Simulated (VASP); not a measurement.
## NiTe2 (Melonite) in VASP: convergence with ENCUT

NiTe2 (Melonite):

```xyz
3
Lattice="3.8610 0.0000 0.0000 -1.9305 3.3437 0.0000 0.0000 0.0000 5.2970" Properties=species:S:1:pos:R:3 pbc="T T T"
Te    1.9215    1.1172    3.9736
Te   -0.0123    2.2333    1.3318
Ni    0.0106   -0.0068    0.0163
```

The cell isn't the ideal one: atoms moved at random, drawn with an rms of 0.02 Å.

```yaml
Program: VASP 6.6.1
Task: single point
Functional: r2SCAN
Potentials_or_basis: VASP PAW PBE potentials, release 64 (Te, Ni)
Cutoff: 200 eV
k_mesh: 6 × 6 × 4
Occupations: gaussian, width 0.02 eV
Spin: collinear spin, ferromagnetic start
Starting_moments: "[0.0, 0.0, 1.0] μB"
```

These are the settings of the first run; the series varies ENCUT, with any setting tied to it.

Hardware: 1 thread of Intel(R) Xeon(R) Platinum 8259CL CPU @ 2.50GHz (Skylake/Cascade Lake), with other jobs on the host.

Task: The values tried are 200 eV, 250 eV, 300 eV, 350 eV, 400 eV, 450 eV, 500 eV, 600 eV, 800 eV, loosest first. From which on does the energy stay within 1 meV/atom of the tightest run that finished?

Result: From 600 eV on.

| ENCUT | energy less the tightest run, at zero smearing (meV/atom) | largest force (eV/Å) | largest site moment (μB) | SCF cycles | CPU time (s) | peak memory (GiB) |
| --- | --- | --- | --- | --- | --- | --- |
| 200 eV | 167.43 | 0.338 | 0.10 | 15 | 120 | 0.15 |
| 250 eV | 12.90 | 0.312 | 0.10 | 17 | 210 | 0.18 |
| 300 eV | 2.51 | 0.316 | 0.10 | 17 | 230 | 0.21 |
| 350 eV | 2.44 | 0.328 | 0.10 | 16 | 210 | 0.22 |
| 400 eV | 2.29 | 0.321 | 0.10 | 16 | 400 | 0.26 |
| 450 eV | 1.74 | 0.323 | 0.10 | 16 | 460 | 0.29 |
| 500 eV | 1.33 | 0.323 | 0.10 | 17 | 510 | 0.3 |
| 600 eV | 0.84 | 0.322 | 0.10 | 17 | 530 | 0.36 |
| 800 eV | 0.00 | 0.324 | 0.10 | 17 | 830 | 0.5 |

Against the tightest run, the largest force stays within 0.005 eV/Å from 350 eV on; the largest site moment stays within 0.02 μB from 200 eV on. The tightest run that finished is the yardstick and may itself not be fully converged.

Caveat, for the tightest run too: the PAW data sets were made with another functional, which shifts forces and pressure a little. Spin-orbit coupling is left out, which matters for the levels of Te.
